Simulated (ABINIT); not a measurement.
A calculation with ABINIT 10.8.3 (patched build) of TiS2 (ASE script, structure from a P1 CIF):

File run.py:

```python
import json, os
import numpy as np
from ase.units import GPa
from ase.calculators.abinit import Abinit, AbinitProfile
from ase.io import read

atoms = read('TiS2.cif')

profile = AbinitProfile(command='abinit', pp_paths=[os.path.abspath('pseudos')])
params = dict(
    pps='pawxml', xc='PBE',
    ecut=544.2277,
    pawecutdg=1088.4554,
    kptopt=1,
    ngkpt=[9, 9, 5],
    nshiftk=1,
    shiftk=[0.0, 0.0, 0.0],
    ixc=11,
    nband=16,
    occopt=3,
    tsmear=0.05,
    nstep=100,
    tolvrs=1e-09,
    prtwf=0,
    prtden=0,
)

atoms.calc = Abinit(profile=profile, directory='run', **params)
energy = atoms.get_potential_energy()
forces = atoms.get_forces()
stress = atoms.get_stress()
print(f'energy {energy:.6f} eV')
print('forces (eV/A)')
print(np.round(forces, 5))
print('stress (GPa, Voigt, tension positive)', np.round(stress / GPa, 4))
json.dump(dict(energy=energy, forces=forces.tolist(), stress=stress.tolist(), cell=atoms.cell.tolist(), frac=atoms.get_scaled_positions(wrap=False).tolist()), open('results.json', 'w'))
```

TiS2.cif

```cif
data_TiS2
_cell_length_a 3.41200000
_cell_length_b 3.41200000
_cell_length_c 5.69500000
_cell_angle_alpha 90.00000000
_cell_angle_beta 90.00000000
_cell_angle_gamma 120.00000000
_space_group_name_H-M_alt 'P1'
_space_group_name_Hall 'P 1'
_space_group_IT_number 1
loop_
_space_group_symop_operation_xyz
'x,y,z'
loop_
_atom_site_label
_atom_site_type_symbol
_atom_site_symmetry_multiplicity
_atom_site_Wyckoff_symbol
_atom_site_fract_x
_atom_site_fract_y
_atom_site_fract_z
_atom_site_occupancy
Ti1 Ti 1 a 0.0000000000 0.0000000000 0.0000000000 1
S1 S 1 a 0.6666666667 0.3333333333 0.7500000000 1
S2 S 1 a 0.3333333333 0.6666666667 0.2500000000 1
```

Potentials or basis: JTH PAW PBE v2.0.

Run with:

```sh
$ python run.py
```

Task: Write the same calculation in another form: native input, structure from a POSCAR.

Result: As run:

The input run.abi:

```
# Pseudopotentials
pp_dirpath "./"
pseudos "Ti.GGA_PBE-JTH.xml, S.GGA_PBE-JTH.xml"

# Structure
structure "poscar:POSCAR"
natom 3

# Plane-wave basis
ecut 544.227725 eV
pawecutdg 40.0

# k points
kptopt 1
ngkpt 9 9 5
nshiftk 1
shiftk 0.0 0.0 0.0

# Exchange and correlation
ixc 11

# Bands and occupations
nband 16
occopt 3
tsmear 0.05 eV

# SCF cycle
nstep 100
tolvrs 1.0e-9

# Output
iomode 3
prtwf 0
prtden 0
prteig 0
prtebands 0
enunit 2
```

Contents of POSCAR:

```
TiS2
1.0
    3.4120000000      0.0000000000      0.0000000000
   -1.7060000000      2.9548786777      0.0000000000
    0.0000000000      0.0000000000      5.6950000000
Ti S
1 2
Direct
    0.0000000000      0.0000000000      0.0000000000  Ti
    0.6666666667      0.3333333333      0.7500000000  S
    0.3333333333      0.6666666667      0.2500000000  S
```

Potentials or basis: JTH PAW PBE v2.0.

Run with:

```sh
$ abinit run.abi > log 2>&1
```

Both were run:

|  | ASE script, structure from a P1 CIF | native input, structure from a POSCAR |
| --- | --- | --- |
| Pressure | 0.4 GPa | 0.4 GPa |
| Largest force | 0.126 eV/Å | 0.126 eV/Å |
| Band gap on the k mesh | none (metal or under the smearing width) | none (metal or under the smearing width) |
| Valence electrons inside the program's atomic spheres | Ti 10.13; S 3.58 | Ti 10.13; S 3.58 |

Keys that steer only the numerical path or the files written may differ.

Timing: of two timed runs behind this (PBE single point; inputs of 3 atoms), the shorter took 70 s of wall time and the longer 71 s, on one thread of Arm Neoverse V1. The hosts were shared with other jobs, which can slow a run.
